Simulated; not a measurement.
Input and command of a plane-wave DFT calculation:

```yaml
crystal:
  lattice:
    - [2.8338, -2.8338, 0.0]
    - [2.8338, 0.0, -2.8338]
    - [6.61238892, 5.19520554, 5.19520554]
  atoms:
    - { symbol: Zn, position: [0.64582361, 0.64582361, 0.1250333333] }
    - { symbol: Zn, position: [-0.13197639, -0.13197639, 0.7917] }
    - { symbol: Zn, position: [0.25692361, 0.25692361, 0.4583666667] }
    - { symbol: Se, position: [0.52079861, 0.52079861, 0.8750333333] }
    - { symbol: Se, position: [0.90969861, 0.90969861, 0.5417] }
    - { symbol: Se, position: [0.29859861, 0.29859861, 0.2083666667] }
basis:
  ecutwfc: 500
kpoints:
  mp_grid: { grid: [8, 8, 3] }
hamiltonian:
  xc: r2scan
scf:
  occupations: { method: gaussian, width: 0.05 }
output:
  forces: true
  stress: true
  eigenvalues: true
```

```bash
dft run input.yaml --threads 2 --pin off --max-ram 5120MiB --backend cpu --events-out ev --progress --plain --runs-dir out
```

Processor: Intel(R) Xeon(R) Platinum 8259CL CPU @ 2.50GHz (Skylake/Cascade Lake), 2 threads, on a host shared with other jobs.

**Question.** How long does it run, and how much memory does it take?

**Answer.** About 51 s on 2 threads of Intel(R) Xeon(R) Platinum 8259CL CPU @ 2.50GHz (Skylake/Cascade Lake), on a shared host, peak memory 0.87 GiB. It solves 51 bands at 57 k points (the mesh reduced by symmetry) with about 3489 plane waves, in 9 SCF iterations.
